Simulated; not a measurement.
YCl: elastic constants with PBEsol

The system is YCl.

```xyz
4
Lattice="1.8761 1.0832 9.1750 -1.8761 1.0832 9.1750 0.0000 -2.1664 9.1750" Properties=species:S:1:pos:R:3 pbc="T T T"
Y     0.0000    0.0000   21.5568
Y     0.0000    0.0000    5.9682
Cl    0.0000    0.0000   16.8370
Cl    0.0000    0.0000   10.6880
```

```yaml
Program: an electronic-structure code
Task: elastic constants
Functional: PBEsol
Potentials_or_basis: built-in PAW
Cutoff: "420 eV (not typed: the program's choice for these potentials)"
k_mesh: 8 × 8 × 8
Occupations: fermi-dirac, width 0.05 eV
Spin: no spin polarisation
Atoms_under_strain: relaxed
```

```json
{
 "Pressure": "-0.6 GPa",
 "Band gap on the k mesh": "none (metal or under the smearing width)",
 "Voigt bulk modulus": "20 GPa"
}
```

Stress tensor (GPa, compression positive):
```
-1.22  0.00  0.00
 0.00 -1.22  0.00
 0.00  0.00  0.53
```

Levels at points of the mesh, in eV from the Fermi level:
```csv
k point,band 15,band 16,band 17,band 18,band 19,band 20,band 21,band 22
"(0.00, 0.00, 0.00)",-4.24,-4.24,-2.07,0.06,1.73,1.73,1.94,2.28
"(0.00, 0.00, -0.50)",-4.66,-4.50,-0.50,-0.27,-0.03,1.02,2.51,3.94
"(0.00, -0.50, -0.50)",-4.69,-4.48,-0.63,-0.15,-0.09,1.14,2.46,4.38
"(-0.50, -0.50, -0.50)",-4.26,-4.26,-1.68,-0.25,1.69,1.69,1.82,2.34
```

Elastic tensor in Voigt notation (GPa, in the Cartesian axes of the cell as first typed):
```
40 17  9 -3  0  0
17 40  9  3  0  0
11 11 24  0  0  0
-3  3  0  7  0  0
 0  0  0  0  7 -3
 0  0  0  0 -3 11
```

Run time: 4.9 min on 2 threads of AMD EPYC 7R43 64-Core Processor (Zen 3), with other jobs on the host, peak memory 0.87 GiB.

Caveat: elastic constants of metals need much finer meshes, so these are rough; the PAW data sets come from PBE, with cores solved anew for the run's functional, which leaves a small shift of forces and pressure.
